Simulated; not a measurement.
**Calculated with an electronic-structure code: RbAuI3, relaxation**

input.yaml:

```yaml
crystal:
  lattice:
    - [3.357641, 3.949486, 5.877335]
    - [3.357641, -3.949486, 5.877335]
    - [8.68867, 0.0, 0.0]
  atoms:
    - { symbol: Au, position: [0.0, 0.0, 0.0] }
    - { symbol: Au, position: [0.5, 0.5, 0.5] }
    - { symbol: Rb, position: [0.7328, 0.7328, 0.7643] }
    - { symbol: Rb, position: [0.2672, 0.2672, 0.2357] }
    - { symbol: I, position: [0.27012, 0.80132, 0.18228] }
    - { symbol: I, position: [0.19868, 0.72988, 0.81772] }
    - { symbol: I, position: [0.72988, 0.19868, 0.81772] }
    - { symbol: I, position: [0.80132, 0.27012, 0.18228] }
    - { symbol: I, position: [0.71716, 0.71716, 0.35074] }
    - { symbol: I, position: [0.28284, 0.28284, 0.64926] }
  symmetry: { tolerance: 0.0003 }
kpoints:
  mp_grid: { grid: [4, 4, 3], shift: [0, 0, 0] }
magnetization:
  spin_polarized: false
scf:
  occupations: { method: gaussian, width: 0.2819 }
  lower_state_search: "off"
hamiltonian:
  pseudopotentials: { kind: paw }
  xc: r2scan
basis:
  ecutwfc: 500
  fft_grid_basis: typed
relax:
  max_steps: 80
  cell: { p_target: 0.0 }
output:
  forces: true
  stress: true
  eigenvalues: true
  populations: true
  elf: true
  write_potential: true
  volumetric_format: npy
  dos:
    e_range: [-12, 8]
    de: 0.05
    projected: { site_lists: { Au: [Au], I: [I], Rb: [Rb] } }
  write_density: true
  bader: false
checkpoint:
  read: saved_state
```

Run with:

```bash
dft run input.yaml --threads 2 --pin off --max-ram 3584MiB --backend cpu --events-out ev --progress --plain --runs-dir out
```

Origin of the cell: a database entry, scaled a little.

The saved state is a converged single point of the same cell.

Steps («new basis» is an SCF on plane waves selected anew at the same cell):

| step | ΔF (meV/atom) | max force component (eV/Å) | P (GPa) | volume (Å³) | SCF iterations | step was |
| --- | --- | --- | --- | --- | --- | --- |
| 1 | 0.0 | 0.388 | 1.36 | 403.37 | 7 | accepted |
| 2 | -7.6 | 0.123 | -0.22 | 418.99 | 7 | accepted |
| 3 | -8.4 | 0.038 | -0.02 | 419.07 | 6 | accepted |
| 4 | -8.5 | 0.024 | -0.07 | 421.85 | 7 | accepted |
| 5 | -8.6 | 0.016 | 0.01 | 421.83 | 7 | accepted |
| 6 | -8.7 | 0.012 | 0.01 | 422.10 | 8 | accepted |
| 7 | -8.7 | 0.007 | 0.00 | 421.95 | 8 | accepted |
| 8 | -9.1 | 0.007 | 0.01 | 421.95 | 9 | new basis |

The starting structure.

Space group C2/m (No. 12); the run's cell has a = 7.837 Å, b = 7.837 Å, c = 8.689 Å, α = 64.63°, β = 64.63°, γ = 60.53°. Shortest distances: Au–I 2.56 Å.

The relaxed structure.

Space group C2/m (No. 12); the run's cell has a = 7.858 Å, b = 7.858 Å, c = 8.836 Å, α = 66.08°, β = 66.08°, γ = 61.24°. Shortest distances: Au–I 2.60 Å.

```xyz
10
Lattice="3.2996 4.0026 5.9030 3.2996 -4.0026 5.9030 8.8347 0.0000 -0.1692" Properties=species:S:1:pos:R:3 pbc="T T T"
Au    0.0000    0.0000    0.0000
Au    7.7169    0.0000    5.8184
Rb   11.6394    0.0000    8.3949
Rb    3.7945    0.0000    3.2419
I     5.1550   -2.1188    6.3336
I    10.2789   -2.1188    5.3031
I    10.2789    2.1188    5.3031
I     5.1550    2.1188    6.3336
I     7.9134    0.0000    8.4086
I     7.5205    0.0000    3.2281
```

* Free energy lowered by: 9.1 meV/atom
* Volume change: 4.61 %
* Final pressure: 0.01 GPa
* Relaxation steps listed: 8

Caveats: no spin-orbit coupling, though heavy elements are present; the relaxation held the start's symmetry, so the end may be a saddle point; wide smearing.

The run took 6.2 min on 2 threads of Arm Neoverse V2, with other jobs on the host, peak memory 2.2 GiB, from a saved density.
